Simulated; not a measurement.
BiO: the effect of functional

Crystal: BiO.

```
CELL_PARAMETERS angstrom
1.97287 1.13904 3.08013
-1.97287 1.13904 3.08013
0.00000 -2.27807 3.08013
ATOMIC_POSITIONS crystal
Bi 0.00727 0.00727 0.00727
O 0.26773 0.26773 0.26773
```

The cell comes from a database or a generator and needn't be the stable form of this composition.

The cell isn't the ideal one: volume scaled by 0.96.

Alike in all runs:

| Quantity | Value |
| --- | --- |
| Program | unnamed code |
| Task | single point |
| Potentials or basis | all-electron LAPW, scalar-relativistic |
| Cutoff | 304 eV (chosen from the basis error) |
| Basis error allowed | 0.001 eV/atom |
| k mesh | 8 × 8 × 8 |
| Occupations | fermi-dirac, width 0.05 eV |
| Spin | no spin polarisation |

```tsv
functional	pressure (GPa)	largest force (eV/Å)
LDA	-1.8	0.03
PBEsol	0.4	0.02
r2SCAN	?	?
```

Problem. What does the run with functional r2SCAN give?

Solution. Pressure 1.5 GPa; largest force 0.04 eV/Å.

Caveats: an odd number of electrons without spin polarisation forces a metal; a magnetic or distorted state may lie lower.

Runs at the PBE level aren't shown here.

Wall times with 2 atoms in the input: LDA single point, 72 s; PBEsol single point, 80 s; r2SCAN single point, 90 s. They ran on one thread of Arm Neoverse N1. Each time covers all that its run computed. The hosts were shared, so the times are rough. The program was a development build.
